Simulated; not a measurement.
MnIr:

```xyz
2
Lattice="2.7259 0.0000 0.0000 0.0000 2.7259 0.0000 0.0000 0.0000 3.6430" Properties=species:S:1:pos:R:3 pbc="T T T"
Ir    0.0000    0.0000    0.0000
Mn    1.3629    1.3629    1.8215
```

Alike in all runs: program unnamed; functional PBEsol; potentials or basis built-in PAW; cutoff 420 eV (not typed: the program's choice for these potentials); k mesh 8 × 8 × 6; occupations fermi-dirac, width 0.05 eV.

The same cell was started in several ways:

```tsv
start	free energy over the lowest (meV/atom)	net moment (μB)	site or absolute moments (μB)	gap
collinear spin, ferromagnetic start of up to 2.96 μB; fixed moment 3.4	60.2	3.40	Ir +0.19; Mn +3.10	-
collinear spin, ferromagnetic start of up to 6 μB; fixed moment 6.9	1885.6	6.90	Ir +1.86; Mn +4.31	-
collinear spin, ferromagnetic start of up to 8 μB; fixed moment 9.2	6293.1	9.20	Ir +2.93; Mn +4.86	-
collinear spin, ferromagnetic start of up to 0.96 μB; fixed moment 1.1	0.0	1.10	Ir -0.19; Mn +1.30	-
collinear spin, program default start; fixed moment 0	46.3	0.00	-	-
collinear spin, ferromagnetic start of up to 4 μB; fixed moment 4.6	316.3	4.60	Ir +0.73; Mn +3.60	-
collinear spin, ferromagnetic start of up to 2 μB; fixed moment 2.3	3.8	2.30	Ir -0.10; Mn +2.38	-
collinear spin, ferromagnetic start of up to 5.04 μB; fixed moment 5.8	860.7	5.80	Ir +1.29; Mn +4.03	-
```

All polarised runs hold their moment fixed, so the table maps the energy against it. A still lower state may exist.

Caveats: the cell is far from rest, so the order of the states can change on relaxing; the total moment is fixed, so each spin has its own Fermi level; the starting moments weren't kept (some runs).

Time and hardware: 8 timed runs behind this (PBEsol single point; inputs of 2 atoms) took 1.9 to 3.7 s of wall time each (median 2.8 s), on 2 threads of Arm Neoverse V2. Launch command: `dft run input.yaml --threads 2 --pin off --max-ram 5632MiB --backend cpu --events-out ev --progress --plain --runs-dir out`. The hosts were shared, and the program was a development build.
